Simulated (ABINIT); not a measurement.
Gd2O3:

```
Gd O
1.0
     3.72853    0.00000    0.00000
    -1.86426    3.22900    0.00000
     0.00000    0.00000    5.89413
Gd O
2 3
Direct
  0.33333 0.66667 0.24788
  0.66667 0.33333 0.75212
  0.33333 0.66667 0.64569
  0.66667 0.33333 0.35431
  0.00000 0.00000 0.00000
```

The cell comes from a database or a generator and needn't be the stable form of this composition.

Base run:

| Quantity | Value |
| --- | --- |
| Program | ABINIT 10.8.3 (patched build) |
| Functional | LDA |
| Potentials or basis | JTH PAW LDA v2.0 |
| Cutoff | 626 eV |
| k mesh | 5 × 5 × 3 |
| Occupations | fermi-dirac, width 0.05 eV |
| Spin | collinear spin, ferromagnetic start |
| Starting moments | [7.0, 7.0, 0.0, 0.0, 0.0] μB |

Its results: band gap on the k mesh 2.83 eV, direct; pressure -5.6 GPa; net moment 14.00 μB per cell; site moments Gd +6.91; O +0.01 μB; largest force 0.049 eV/Å.

Task: The run is repeated on the same cell with these changes: functional from LDA to PBEsol; potentials or basis from JTH PAW LDA v2.0 to JTH PAW PBE v2.0. What comes out?

Result: Band gap on the k mesh 2.97 eV, direct; pressure -1.0 GPa; net moment 14.00 μB per cell; site moments Gd +6.92; O +0.00 μB; largest force 0.064 eV/Å.

Caveats: spin-orbit coupling is left out, which moves the levels of the heavy elements; without U or exact exchange the f levels are misplaced, which can shift volumes; the PAW data sets were made with another functional, which shifts forces and pressure a little (some runs).

Wall times with 5 atoms in the input: LDA band structure, 14 min; PBEsol band structure, 16 min. They ran on one thread of Arm Neoverse V2. Launch command: `abinit run.abi > log 2>&1`. The times give a sense of scale, and aren't a controlled comparison. The hosts were shared with other jobs.
